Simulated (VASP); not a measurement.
Write the native input for VASP 6.6.1 that does the following.

```yaml
Task: single point
Functional: PBEsol
Potentials_or_basis: VASP PAW PBE potentials, release 64 (Mg, Te)
Cutoff: 520 eV
k_mesh: 12 × 12 × 12
Occupations: gaussian, width 0.05 eV
Spin: no spin polarisation
Dipole_correction: no
Further_INCAR_settings: ALGO = Fast; EDIFF = 1e-06; NBANDS = 11
```

The structure of MgTe lies in POSCAR:

```
MgTe
1.0
    1.5727944330      3.9319860826      3.9319860826
    3.9319860826      1.5727944330      3.9319860826
    3.9319860826      3.9319860826      1.5727944330
Mg Te
1 1
Direct
    0.0000000000      0.0000000000      0.0000000000
    0.5000000000      0.5000000000      0.5000000000
```

The cell comes from a database or a generator and needn't be the stable form of this composition.

The input as run:

INCAR

```
PREC = Accurate
ENCUT = 520
EDIFF = 1E-6
ISMEAR = 0
SIGMA = 0.05
LREAL = False
LASPH = True
NELM = 100
ALGO = Fast
ISIF = 2
LWAVE = False
LCHARG = True
GGA = PS
LELF = True
LVHAR = True
NBANDS = 11
```

KPOINTS

```
regular mesh
0
Gamma
  12 12 12
```

Potentials or basis: VASP PAW PBE potentials, release 64 (Mg, Te).

Command:

```bash
$ cat potpaw_PBE.64/Mg/POTCAR potpaw_PBE.64/Te/POTCAR > POTCAR
$ mpirun -np 1 vasp_std > vasp.out
```

Results of the run:

- Pressure: -1.4 GPa
- Band gap on the k mesh: none (metal or under the smearing width)

Caveat: the PAW data sets were made with another functional, which shifts forces and pressure a little.

It took 3.3 min on 1 thread of Intel(R) Xeon(R) Platinum 8488C (Sapphire Rapids), on a shared host, peak memory 0.4 GiB.
